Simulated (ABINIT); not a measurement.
An input for ABINIT 10.8.3 (patched build) (ZnAg):

The input run.abi:

```
# Datasets
ndtset 2

# Pseudopotentials
pp_dirpath "./"
pseudos "Ag.GGA_PBE-JTH.xml, Zn.GGA_PBE-JTH.xml"

# Structure
acell 3.156 3.156 3.156 Angstrom
rprim
     1.0000000000     0.0000000000     0.0000000000
     0.0000000000     1.0000000000     0.0000000000
     0.0000000000     0.0000000000     1.0000000000
ntypat 2
znucl 47 30
natom 2
typat 1 2
xred
            0.0            0.0            0.0
            1/2            1/2            1/2

# Plane-wave basis
ecut 18.0
pawecutdg 36.0

# Exchange and correlation
ixc -497498
usekden 1
pawxcdev 0

# SCF cycle
nstep 80

# Output
iomode 3
prteig 0
prtebands 0
prtwf 0

# Dataset 1: electrons
kptopt1 1
ngkpt1 6 6 6
nshiftk1 1
shiftk1 0.0 0.0 0.0
nband1 16
occopt1 6
tsmear1 0.2 eV
tolvrs1 1.0e-10
prtden1 1

# Dataset 2: positron in the electrons' density
positron2 1
ixcpositron2 3
getden2 1
kptopt2 0
nkpt2 1
kpt2 0.0 0.0 0.0
nband2 1
occopt2 2
occ2 1.0
posocc2 1.0
toldfe2 1.0e-9
optforces2 0
optstress2 0
prtden2 0
```

Potentials or basis: JTH PAW PBE v2.0.

The run is started by

```sh
$ abinit run.abi > log 2>&1
```

**Question.** What does the program do with it?

**Answer.** The run stopped without a result. It printed:

run.abo:

```text
.Version 10.8.3 of ABINIT
 DATASET    1 : space group Pm -3 m (#221); Bravais cP (primitive cubic)
================================================================================
 Values of the parameters that define the memory need for DATASET  1.
     intxc =       0    ionmov =       0      iscf =      17    lmnmax =      18
     lnmax =       6     mgfft =      24  mpssoang =       3    mqgrid =    3001
     natom =       2  nloc_mem =       2    nspden =       1   nspinor =       1
    nsppol =       1      nsym =      48    n1xccc =       1    ntypat =       2
    occopt =       6   xclevel =       2
       mpw =         784          nfft =       13824          nkpt =          20
[... 89 lines left out ...]

 chkinp: Checking input parameters for consistency, jdtset=   2.

--- !ERROR
message: |
    Electron-positron calculation is not compatible with meta-GGA XC functional!
...

Checking consistency of input data against itself revealed some problem(s).
So, stopping. The details of the problem(s) are given in the error file or the standard output file (= "log" file).
In parallel, the details might not even be printed there. Then, try running in sequential to see the details.

--- !ERROR
message: |
    Checking consistency of input data against itself gave 1 inconsistency.
    The details of the problem can be FOUND ABOVE (or in output or log file).
    In parallel, the details might not even be printed there. Then, try running in sequential to see the details.
...
```

Time and hardware: the ABINIT run behind this (2 atoms in its input) lasted 0.17 s of wall time on one thread of Arm Neoverse V1. The host was shared with other jobs, which can slow a run.
